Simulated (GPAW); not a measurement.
The system is BaTiO3.

```
Ba Ti O
1.0
     3.99980    0.00000    0.00000
     0.00000    3.99980    0.00000
     0.00000    0.00000    4.01800
Ba Ti O
1 1 3
Direct
  0.00000 0.00000 0.00000
  0.50000 0.50000 0.49000
  0.00000 0.50000 0.51700
  0.50000 0.00000 0.51700
  0.50000 0.50000 0.01900
```

```yaml
Program: GPAW 26.7.0
Task: relaxation of cell and atoms
Functional: PBE
Dispersion: D4
Potentials_or_basis: GPAW PAW data sets (gpaw-data 1.2.1)
Cutoff: 800 eV
Basis: pw
k_mesh: 4 × 4 × 4
Occupations: fermi-dirac, width 0.05 eV
Spin: no spin polarisation
```

At the start: pressure 0.9 GPa; volume 12.86 Å³/atom.

**Question.** How do energy, volume and symmetry change on relaxing?

**Answer.** Over 22 steps the energy falls by 4.9 meV/atom and the volume is 13.12 Å³/atom (+2.0 %); space group P4mm (No. 99, to 0.05 Å).

Step by step:
| step | energy change (eV) | largest force (eV/Å) | pressure (GPa) | volume (Å³) |
| --- | --- | --- | --- | --- |
| 1 | 0.0000 | 0.3005 | 0.90 | 64.28 |
| 2 | -0.0016 | 0.2694 | 0.90 | 64.31 |
| 3 | -0.0042 | 0.2082 | 0.90 | 64.37 |
| 4 | -0.0072 | 0.1209 | 0.90 | 64.45 |
| 5 | -0.0096 | 0.0597 | 0.87 | 64.57 |
| 6 | -0.0113 | 0.0775 | 0.79 | 64.72 |
| 7 | -0.0128 | 0.1343 | 0.60 | 64.89 |
| 8 | -0.0148 | 0.1351 | 0.29 | 65.08 |
| 9 | -0.0174 | 0.0725 | -0.14 | 65.28 |
| 10 | -0.0196 | 0.0548 | -0.62 | 65.47 |
| 11 | -0.0211 | 0.1289 | -0.88 | 65.60 |
| 12 | -0.0227 | 0.1379 | -0.74 | 65.63 |
| 13 | -0.0244 | 0.0276 | -0.14 | 65.58 |
| 14 | -0.0235 | 0.1463 | 0.67 | 65.48 |
| 15 | -0.0239 | 0.1141 | 0.56 | 65.50 |
| 16 | -0.0243 | 0.0590 | 0.38 | 65.53 |
| 17 | -0.0245 | 0.0256 | 0.16 | 65.57 |
| 18 | -0.0245 | 0.0254 | 0.16 | 65.57 |
| 19 | -0.0245 | 0.0244 | 0.15 | 65.57 |
| 20 | -0.0245 | 0.0231 | 0.15 | 65.57 |
| 21 | -0.0245 | 0.0213 | 0.14 | 65.58 |
| 22 | -0.0245 | 0.0191 | 0.13 | 65.58 |

Final structure:
```
Ba Ti O
1.0
     3.97872    0.00000    0.00000
     0.00000    3.97872    0.00000
     0.00000    0.00000    4.14294
Ba Ti O
1 1 3
Cartesian
  0.0000 0.0000 -0.0297
  1.9894 1.9894 1.9728
  0.0000 1.9894 2.1522
  1.9894 0.0000 2.1522
  1.9894 1.9894 0.1454
```

Caveat: the k mesh is coarse; the real-space grid changes only in steps as the cell moves.

The PBE+D4 cell relaxation behind this (5 atoms in its input) took 5.1 min of wall time on one thread of AMD EPYC 9R45 (Zen 5). The host was shared, so the time is rough.
